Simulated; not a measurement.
# GaAg3: do energies and stresses tell the same story?

Method: DFT PBE, scalar-relativistic, plane waves, PAW.

Settings: cutoff 420 eV, Γ-centred mesh 10×10×10 on the computed 4-atom cell, Gaussian smearing of 0.10 eV; no spin polarisation.

Relaxed cell: Pm-3m, a = 4.123 Å, b = 4.123 Å, c = 4.123 Å, α = 90.00°, β = 90.00°, γ = 90.00°, 4 atoms in the primitive cell. Whether it is the stable form of this composition wasn't checked.

Energies at zero smearing and pressures from the stress tensor, at volumes with shape and atoms relaxed:
```
V (Å³/atom) E − E(first) (meV/atom) P (GPa)
     15.418                     0.00    15.88
     15.944                   -43.31    10.65
     16.469                   -70.90     6.34
     16.995                   -85.66     2.84
     17.521                   -90.03    -0.01
     18.046                   -85.94    -2.33
     18.572                   -74.95    -4.21
     19.273                   -51.90    -6.13
```

Problem. Check P = −dE/dV between neighbouring volumes, and get the bulk modulus from the pressures alone.

Solution. With 1 eV/Å³ = 160.2 GPa:
```csv
middle V (Å³/atom),−ΔE/ΔV (GPa),mean P (GPa)
15.681,13.201,13.266
16.206,8.410,8.497
16.732,4.500,4.592
17.258,1.331,1.413
17.783,-1.247,-1.173
18.309,-3.350,-3.272
18.922,-5.270,-5.173
```

The two differ by 0.10 GPa at most. The mean of two end pressures misses the average over a step by about ΔV² P″/12, up to 0.09 GPa here; with that taken off 0.05 GPa remains. The stress is the derivative of the free energy, not of the energy at zero smearing, and with free energies 0.01 GPa remains. Around V = 17.521 Å³/atom, the two neighbours give B = −V ΔP/ΔV = 17.521 × 5.17 / 1.051 = 86.2 GPa, against B0 = 86.0 GPa from the Birch–Murnaghan fit of the energies.

Cost: 9 runs of about 4.6 core-minutes in all, on Intel Xeon Processor @ 2.50GHz (Skylake/Cascade Lake) (shared hosts).